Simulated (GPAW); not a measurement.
Runs of GPAW 26.7.0 on TePd. It takes space group P6_3/mmc (No. 194, hexagonal). The conventional cell has a = 4.152 Å, b = 4.152 Å, c = 5.672 Å, α = 90.00°, β = 90.00°, γ = 120.00°. Around Te (site symmetry -6m2) lie 6 Pd at 2.79 Å. Pd (site symmetry -3m) has 6 Te at 2.79 Å and 2 Pd at 2.84 Å as nearest neighbours. 

```tsv
task	level	potentials or basis	cell	k mesh	ranks	band path	band points	gap on the mesh (eV)	pressure (GPa)
single point	PBEsol	PAW data sets generated in the run's folder for this functional, pw	atoms moved at random, drawn with an rms of 0.05 Å	7 × 7 × 5	4	-	-	none	-0.9
band structure	LDA	the program's PAW data sets (release 1.2.1) made for this functional, pw	as given	6 × 6 × 4	-	GMKGALHA,LM,KH	60	-	(a)
band structure	PBEsol	PAW data sets generated in the run's folder for this functional, pw	as given	6 × 6 × 4	-	GMKGALHA,LM,KH	60	-	-1.2
single point	PBEsol	PAW data sets generated in the run's folder for this functional, pw	as given	7 × 7 × 5	-	-	-	none	-1.1
```

Alike in all rows: no spin polarisation; cutoff (eV) 600; smearing fermi-dirac 0.05 eV.

Q: Estimate the missing entries.

A: (a) -4.1.

Caveats: spin-orbit coupling is left out, which moves the levels of the heavy elements (some runs).

A k mesh can miss the band edges, and the runs leave out spin-orbit coupling on Pd, Te.

A gap of «none» marks a metal or a gap under the smearing width.

Wall time of the runs with 4 atoms in the input: PBEsol single point (2 runs), 38 to 74 s each on 1 to 4 threads or MPI ranks; LDA band structure, 3 min on one thread; PBEsol band structure, 3.2 min on one thread. They ran on AMD EPYC 9R45 (Zen 5) or Arm Neoverse V2. This isn't a like-for-like benchmark. The hosts were shared with other jobs.
